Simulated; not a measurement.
ZnSnP2 (P-4m2) from a database of computed structures, relaxed with r2SCAN. It is tetragonal, P-4m2 (No. 115); a = 4.005 Å, c = 5.630 Å in the conventional setting, 22.58 Å³ an atom. Zn is surrounded by 4 P at 2.38 Å; Sn is surrounded by 4 P at 2.52 Å; P is surrounded by 2 Zn at 2.38 Å and 2 Sn at 2.52 Å.

The axes x, y and z are those of this cell:
```xyz
4
Lattice="4.0052 0.0000 0.0000 0.0000 4.0052 0.0000 0.0000 0.0000 5.6300" Properties=species:S:1:pos:R:3 pbc="T T T"
Zn    0.0000    0.0000    0.0000
Sn    2.0026    2.0026    2.8150
P     0.0000    2.0026    1.2776
P     2.0026    0.0000    4.3524
```

Unstrained: With PBE the valence top lies at Γ and the conduction bottom at R, 0.562 eV higher; the smallest vertical gap, at Γ, is 0.569 eV. Least and direct gap differ so little that the kind isn't settled. A second conduction valley, at Γ, lies only 7 meV higher, so their order isn't settled. r2SCAN gives an indirect gap of 0.859 eV, from Γ to R; the least direct gap is 0.926 eV at Γ. With HSE06 the valence top lies at Γ and the conduction bottom at R, 1.313 eV higher; the smallest vertical gap, at Γ, is 1.372 eV. Meshes: PBE 6×6×4, r2SCAN 6×6×4, HSE06 4×4×4. Strains are changes of length per length. After each strain the atoms were relaxed again with r2SCAN within the symmetry that the strain leaves, so tilts or polar shifts that break it weren't tested; points keep the names that they have in the unstrained zone. Calculated for a static, non-magnetic cell.

**Question.** Estimate what uniaxial -3.77 % along y, other directions held does to the gap.

**Answer.** PBE: the gap goes from 0.562 to 0.291 eV (-0.271 eV); with r2SCAN the top three valence levels at Γ, grouped 2+1 from the top over 86 meV, become 1+1+1 over 345 meV. r2SCAN: the gap goes from 0.859 to 0.579 eV (-0.280 eV). HSE06: the gap goes from 1.313 to 1.037 eV (-0.276 eV). The r2SCAN energy rises by 15.2 meV an atom.

**Question.** Estimate what biaxial +0.4 % in x and y, z held does to the gap.

**Answer.** PBE: the gap goes from 0.562 to 0.534 eV (-0.028 eV); the edges move from Γ → R to Γ; least and direct gap lie within 0.04 eV, so its kind isn't settled; with r2SCAN the top three valence levels at Γ, grouped 2+1 from the top over 86 meV, become 2+1 over 72 meV. r2SCAN: the gap goes from 0.859 to 0.838 eV (-0.021 eV). HSE06: the gap goes from 1.313 to 1.290 eV (-0.023 eV). The r2SCAN energy rises by 0.4 meV an atom.

Spin-orbit coupling is left out, which matters wherever the heavy atoms make up the band edges.

The meshes of the hybrids are coarse, so their gaps aren't converged to the digits shown.

The splittings at Γ are without spin-orbit coupling, which regroups them where it is of like size or larger.

Wall time of the runs with 4 atoms in the input: PBE single point (3 runs), 1.5 to 3.6 s each; r2SCAN single point (3 runs), 3.4 to 8.2 s each; HSE06 single point (3 runs), 35 to 57 s each. They ran on 4 threads of Arm Neoverse V1 or Intel Xeon Platinum 8488C (Sapphire Rapids). Launch command: `dft run input.yaml --threads 4 --pin off --max-ram 5529MiB --backend cpu --events-out ev --progress --plain --runs-dir out`. Each time covers all that its run computed. The hosts were shared, and the program was a development build.
